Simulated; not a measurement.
**H₂O₂ on several surfaces: where does it stick?**

Plane-wave DFT, PBE+D3(BJ), scalar-relativistic PAW potentials, cutoff 420 eV, no spin-orbit coupling; no spin polarisation. One H₂O₂ on the relaxed slab of each surface, relaxed from 2 to 3 starts; the lowest end is kept. E_ads counts from the clean slab and the free molecule, negative is bound, no zero-point or thermal terms.

| surface | area per molecule (Å²) | slab thickness (Å) |
| --- | --- | --- |
| W (Im-3m)(100), top plane W | 40 | 4.7 |
| Ag (Fm-3m)(111), top plane Ag | 29 | 4.7 |
| AlN (P6_3mc)(100), top plane AlN | 31 | 6.3 |
| Cu (Fm-3m)(100), top plane Cu | 25 | 5.3 |

Q: Order the surfaces by binding, and say what becomes of the molecule.

A:
| surface | E_ads (eV) | ends as | lowest atom over the slab (Å) |
| --- | --- | --- | --- |
| W (Im-3m)(100), top plane W | -7.09 | HO + HO | 1.60 |
| Cu (Fm-3m)(100), top plane Cu | -4.26 | HO + HO | 1.44 |
| AlN (P6_3mc)(100), top plane AlN | -3.71 | H + HO₂ | 0.89 |
| Ag (Fm-3m)(111), top plane Ag | -0.29 | one piece | 2.33 |

Q: What does that mean for selective growth or etching at 500 K?

A: Where it stays in one piece the residence time is τ = 10⁻¹³ s × exp(−E_ads/k_BT): Ag (Fm-3m)(111), top plane Ag 10^-10 s. Where it came apart without a barrier in the relaxation, the energy is that of a reaction, and the way back is recombination. The spread of 6.80 eV between the strongest and the weakest surface is 158 k_BT, which favours W (Im-3m)(100), top plane W. Selectivity in a process also hangs on barriers, coverage, defects and the groups that really cover the surface; few starts were tried, so lower ends can exist.

Spin-orbit coupling, left out, matters for the members with heavy elements. Spin was left out for W (Im-3m)(100), top plane W, Ag (Fm-3m)(111), top plane Ag, Cu (Fm-3m)(100), top plane Cu, where a magnetic state may lie lower. Slabs are thin, meshes coarse (errors of a tenth or two of an eV), and their faces ideal or simply closed, not reconstructed as in a reactor.

Cost: about 360 core-minutes for the runs cited, on Arm Neoverse V2, Arm Neoverse V1, Intel Xeon 6975P-C (Granite Rapids) (shared hosts).